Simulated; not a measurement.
**Calculated gradients around a point defect for GaAs with Si replacing Ga**

Defect: Si replacing Ga, cell charge +1, 54 atoms; a supercell of GaAs (zinc blende type, F-43m) built from a COD entry, with the ions relaxed around the defect (PBE).

Space group F-43m (No. 216); a = 16.9611 Å.

| site | Wyckoff | site symmetry | x | y | z |
| --- | --- | --- | --- | --- | --- |
| Si | 4a | -43m | 0.0000 | 0.0000 | 0.0000 |
| Ga2 | 48h | ..m | 0.1669 | 0.0017 | 0.1669 |
| Ga5 | 16e | .3m | 0.3335 | 0.8335 | 0.1665 |
| Ga9 | 16e | .3m | 0.6669 | 0.6669 | 0.3331 |
| Ga15 | 24f | 2.mm | 0.5000 | 0.6661 | 0.5000 |
| As28 | 16e | .3m | 0.0816 | 0.9184 | 0.0816 |
| As29 | 24g | 2.mm | 0.2500 | 0.9164 | 0.2500 |
| As33 | 48h | ..m | 0.5832 | 0.7494 | 0.4168 |
| As41 | 16e | .3m | 0.4166 | 0.5834 | 0.4166 |
| As54 | 4c | -43m | 0.7500 | 0.2500 | 0.7500 |

One atom of each set is listed; the run and its k-mesh use a cell of 54 atoms with edges of 11.99, 11.99, 11.99 Å.

Level of theory: DFT, PBE, plane waves and PAW (field gradients read without the response of the frozen cores, which leaves them typically 4 to 6 % off), scalar-relativistic, 420 eV cutoff, Γ-centred 3×3×3 k-points, Fermi–Dirac smearing 0.01 eV, cell charge +1.

V_zz is the principal component of the electric field gradient with the largest magnitude, η = (V_xx − V_yy)/V_zz and C_Q = eQV_zz/h.

Moments used: Q(75As) = 311.0 mb; Q(69Ga) = 171.0 mb. A dash for C_Q marks nuclei without such a moment.

Task: What gradients do the nuclei at and around the defect feel?

Result: The run is not spin-polarised.

```
site  atoms alike  distance (Å)  V_zz (10²¹ V/m²)     η  C_Q (MHz)
  Si            1          0.00              0.00     –          –
As28            4          2.40              8.88  0.00       66.7
 Ga2           12          4.00              2.03  0.61       8.38
As33           12          4.70             -0.49  0.86      -3.71
Ga15            6          5.66             -0.33  0.81      -1.37
As29            6          6.16              1.98  0.44       14.9
 Ga9            4          6.92             -0.26  0.00      -1.06
As54            1          7.34              0.00     –          0
```

The nearest sites are listed, then the nearest (where missing) and the farthest of each element: 8 of 10 sites, with |V_zz| up to 0.26 on the others.

In the pure host every site is cubic and has no gradient, so all of these come from the defect and its images.

The impurity has 4 As at 2.40 Å.

The defect repeats with the cell of 54 atoms, so it feels its images. As29, Ga9 and As54 lie about as near to a second image as to the first, so V_zz and η there (zeros too) aren't those beside a lone defect. The relaxation keeps the site symmetry -43m of the start, so the impurity can't leave its site; a start off the site could end lower. A uniform background compensates the cell's charge. With a gap of 0.4 eV on this mesh, small gradients can still move by 0.1 × 10²¹ V/m² or more as the k-mesh gets denser. Where η is near 1 the sign of V_zz means little.

The relaxation (3 steps) took 6.2 min of wall time (24 min of CPU time) and 5.4 GiB at its peak, on 4 threads of Arm Neoverse V1 (aarch64; 8 cores open to the job, memory cap 8.0 GiB, no GPU), a shared host with a load of 0.5 a core.
